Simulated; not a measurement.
# KZnPO4: do the settings matter for the field gradients?

This input was run with an electronic-structure code:

```yaml
crystal:
  lattice:
    - [8.7305, 0.0, 0.0]
    - [0.0, 9.1651, 0.0]
    - [0.0, 0.0, 5.3539]
  atoms:
    - { symbol: K, position: [0.0027, 0.1918, 0.0] }
    - { symbol: K, position: [0.9973, 0.8082, 0.5] }
    - { symbol: K, position: [0.4973, 0.6918, 0.5] }
    - { symbol: K, position: [0.5027, 0.3082, 0.0] }
    - { symbol: Zn, position: [0.3246, 0.0812, 0.5164] }
    - { symbol: Zn, position: [0.6754, 0.9188, 0.0164] }
    - { symbol: Zn, position: [0.1754, 0.5812, 0.0164] }
    - { symbol: Zn, position: [0.8246, 0.4188, 0.5164] }
    - { symbol: P, position: [0.2046, 0.414, 0.526] }
    - { symbol: P, position: [0.7954, 0.586, 0.026] }
    - { symbol: P, position: [0.2954, 0.914, 0.026] }
    - { symbol: P, position: [0.7046, 0.086, 0.526] }
    - { symbol: O, position: [0.271, 0.272, 0.425] }
    - { symbol: O, position: [0.729, 0.728, 0.925] }
    - { symbol: O, position: [0.229, 0.772, 0.925] }
    - { symbol: O, position: [0.771, 0.228, 0.425] }
    - { symbol: O, position: [0.72, 0.553, 0.284] }
    - { symbol: O, position: [0.28, 0.447, 0.784] }
    - { symbol: O, position: [0.78, 0.053, 0.784] }
    - { symbol: O, position: [0.22, 0.947, 0.284] }
    - { symbol: O, position: [0.0351, 0.396, 0.551] }
    - { symbol: O, position: [0.9649, 0.604, 0.051] }
    - { symbol: O, position: [0.4649, 0.896, 0.051] }
    - { symbol: O, position: [0.5351, 0.104, 0.551] }
    - { symbol: O, position: [0.75, 0.457, 0.862] }
    - { symbol: O, position: [0.25, 0.543, 0.362] }
    - { symbol: O, position: [0.75, 0.957, 0.362] }
    - { symbol: O, position: [0.25, 0.043, 0.862] }
kpoints:
  mp_grid: { grid: [3, 3, 4] }
scf:
  occupations: { method: gaussian, width: 0.2 }
hamiltonian:
  xc: pbesol
  pseudopotentials: { kind: paw }
output:
  forces: true
  stress: true
  populations: true
  efg:
    quadrupole_moments_barn: { K: 0.0603, Zn: 0.122, O: -0.02558 }
    contact_densities: true
```

```sh
dft run input.yaml --threads 1 --pin off --max-ram 3072MiB --backend cpu --events-out ev --progress --plain --runs-dir out
```

It converged. Of its output the block on the nuclei alone is shown, without the SCF iterations, energies, forces and stress (one atom of each set):

```
--- PAW observables at the nuclei: V_zz in 10²¹ V/m², potentials from the cell's mean, atoms counted from 1 ---
  atom   1  K  V_zz =    -1.985360   η = 0.8334   by run symmetry: allowed   C_q = -2.8947 MHz
            electrostatic potential = -2064.612383 V   contact ρ = 34664.871735 e/Å³
  atom   5  Zn V_zz =    +3.440596   η = 0.4584   by run symmetry: allowed   C_q = +10.1496 MHz
            electrostatic potential = -3940.556722 V   contact ρ = 166249.937696 e/Å³
  atom   9  P  V_zz =    +1.100163   η = 0.4605   by run symmetry: allowed
            electrostatic potential = -1488.945838 V   contact ρ = 15949.257470 e/Å³
  atom  13  O  V_zz =    +9.760755   η = 0.3028   by run symmetry: allowed   C_q = -6.0372 MHz
            electrostatic potential = -619.633415 V   contact ρ = 2141.484271 e/Å³
  atom  17  O  V_zz =    +8.505406   η = 0.6298   by run symmetry: allowed   C_q = -5.2608 MHz
            electrostatic potential = -619.502579 V   contact ρ = 2142.461275 e/Å³
  atom  21  O  V_zz =    +9.722576   η = 0.1712   by run symmetry: allowed   C_q = -6.0136 MHz
            electrostatic potential = -619.454660 V   contact ρ = 2141.110009 e/Å³
  atom  25  O  V_zz =    +8.110678   η = 0.4174   by run symmetry: allowed   C_q = -5.0166 MHz
            electrostatic potential = -619.549957 V   contact ρ = 2142.313865 e/Å³
```

(1) Can these gradients be trusted, and how do they compare with a run on standard settings?

Results:

(1) As results of these settings, within the limits told below. Against the standard input the change is `scf.occupations.method`: fermi_dirac → gaussian; `scf.occupations.width`: 0.02 → 0.2; `hamiltonian.xc`: pbe → pbesol. A site carries the number of its first atom; V_zz in 10²¹ V/m².

| site | V_zz standard | η standard | V_zz here | η here |
| --- | --- | --- | --- | --- |
| K | -2.09 | 0.82 | -1.99 | 0.83 |
| Zn | 3.44 | 0.46 | 3.44 | 0.46 |
| P | 1.10 | 0.45 | 1.10 | 0.46 |
| O13 | 9.90 | 0.30 | 9.76 | 0.30 |
| O17 | 8.66 | 0.62 | 8.51 | 0.63 |
| O21 | 9.86 | 0.17 | 9.72 | 0.17 |
| O25 | 8.27 | 0.40 | 8.11 | 0.42 |

The largest change of V_zz is on O25, from 8.27 to 8.11. In per cent, |V_zz| changes by -5 on K, 0 on Zn, 0 on P, -2 to -1 on O (all sites that start above 0.5). Its pressure is 4 GPa, against 7 GPa in the reference run. SCF iterations: 9 and 9.

On the reference run: The calculated pressure of 7 GPa (PBE) comes largely from the unrelaxed atoms: it is 0.1 GPa once they are relaxed in the same cell. The largest force is 1.7 eV/Å, so the atoms aren't at the calculated equilibrium and relaxing them would move these values.

Cost: 3 timed runs behind this (inputs of 28 atoms) took 2.1 to 8.4 min of wall time each, on one thread of Arm Neoverse V2. The hosts were shared, so the times are rough. The program was a development build.
